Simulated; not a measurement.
# TaP under changes of volume

One of the cells (15.756 Å³/atom); the others are scaled copies at fixed shape and fractional positions:

```
Ta P
1.0
    -1.66250    1.66250    5.70070
     1.66250   -1.66250    5.70070
     1.66250    1.66250   -5.70070
Ta P
2 2
Direct
  0.74958 0.74958 0.00000
  0.49958 0.99958 0.50000
  0.16642 0.16642 0.00000
  0.91642 0.41642 0.50000
```

The cell is a database's computed one.

* Program: an electronic-structure code
* Functional: LDA
* Potentials or basis: built-in PAW
* Cutoff: 420 eV (not typed: the program's choice for these potentials)
* k mesh: 11 × 11 × 11
* Occupations: fermi-dirac, width 0.05 eV
* Spin: no spin polarisation

```tsv
volume (Å³/atom)	energy over the lowest point (meV/atom)	pressure (GPa)	largest force (eV/Å)
14.811	6.62	6.0	0.038
15.126	0.00	0.8	0.029
15.441	?	?	?
15.756	14.47	-7.9	0.012
16.071	33.69	-11.6	0.004
16.386	59.81	-14.9	0.003
16.702	92.10	-17.9	0.009
```

Task: What does the run at 15.441 Å³/atom give?

Result: Energy over the lowest point 2.95 meV/atom; pressure -3.8 GPa; largest force 0.020 eV/Å.

Worked out: A Birch-Murnaghan fit of order 3 (a polynomial in V^(-2/3)) to the other rows has its minimum at 15.18 Å³/atom with B0 = V·E''(V) = 231 GPa and B' = 4.4 at fixed shape and positions, which overstates the stiffness. It gives 2.94 meV/atom at 15.441 Å³/atom, against the run's 2.95, and -dE/dV = -3.8 GPa, against -3.8.

Energies are extrapolated to zero smearing.

Caveats: the PAW data sets come from PBE, with cores solved anew for the run's functional, which leaves a small shift of forces and pressure.

Run times: 7 timed runs behind this (LDA single point; inputs of 4 atoms) took 8.8 to 14 s of wall time each (median 13 s), on one thread of Intel Xeon at 2.3 GHz. Launch command: `dft run input.yaml --threads 1 --pin off --max-ram 3584MiB --backend cpu --events-out ev --progress --plain --runs-dir out`. The hosts were shared, so the times are rough. The program was a development build.
